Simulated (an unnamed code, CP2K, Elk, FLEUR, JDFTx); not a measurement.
# LiCl: energy against volume and a worked fit

It takes space group Fm-3m (No. 225, cubic). Conventional cell: a = 5.130 Å, b = 5.130 Å, c = 5.130 Å, α = 90.00°, β = 90.00°, γ = 90.00°. Around Cl (site symmetry m-3m) lie 6 Li at 2.56 Å. Li (site symmetry m-3m) has 6 Cl at 2.56 Å as nearest neighbours.

The cell was scaled at fixed shape and fractions and run with CP2K, POTENTIAL_UZH Cl GTH-PBE-q7, Li GTH-PBE-q3; TZVP-MOLOPT-PBE-GTH basis; PBEsol, k mesh 9 × 9 × 9 on the cell of 2 atoms, fermi-dirac occupations of 0.1 eV, no spin polarisation, no spin-orbit coupling. The potentials were made for PBE. Energies are those that the program minimises, any entropy of the smearing included.

| V (Å³/atom) | energy over the lowest row (meV/atom) |
| --- | --- |
| 15.8589 | 1.987 |
| 16.1963 | 0.169 |
| 16.5337 | 0.000 |
| 16.8712 | 1.262 |
| 17.2086 | 3.778 |
| 17.5460 | ? |
| 17.8834 | 12.223 |

**Question.** Fit the third-order Birch-Murnaghan form, give V0, B0 and B′, and predict the energy left open.

**Answer.** With y = (V0/V)^(2/3), E = E0 + (9 V0 B0/16) [(y - 1)³ B′ + (y - 1)² (6 - 4y)]. Least squares through the rows shown give V0 = 16.4055 Å³/atom, E0 = -0.113 meV, B0 = 34.68 GPa (1 eV/Å³ = 160.218 GPa) and B′ = 4.41, with a largest miss of 0.015 meV. At V = 17.5460 the form with these constants gives 7.488 meV; the run gave 7.493 meV an atom. Other set-ups at this level, from all their volumes (Å³/atom, GPa): Elk, all-electron APW+lo, large basis: V0 16.228, B0 35.04; FLEUR, all-electron, FLAPW: V0 16.228, B0 35.04; JDFTx, PseudoDojo-SR-PBEsol-0.4.1-standard: V0 16.224, B0 35.12; the unnamed code, all-electron LAPW, scalar-relativistic: V0 16.225, B0 35.08. Measured volume: 16.97 Å³/atom at 298.15 K (a printed reference work), so the fit lies -3.3 % from it. The runs are for a static lattice.

Wall times with 2 atoms in the input, where recorded: PBEsol equation of state in the unnamed code, 16 s on one thread, on Arm Neoverse V2. Each time covers all that its run computed. The hosts were shared, so the times are rough. The unnamed code was a development build.
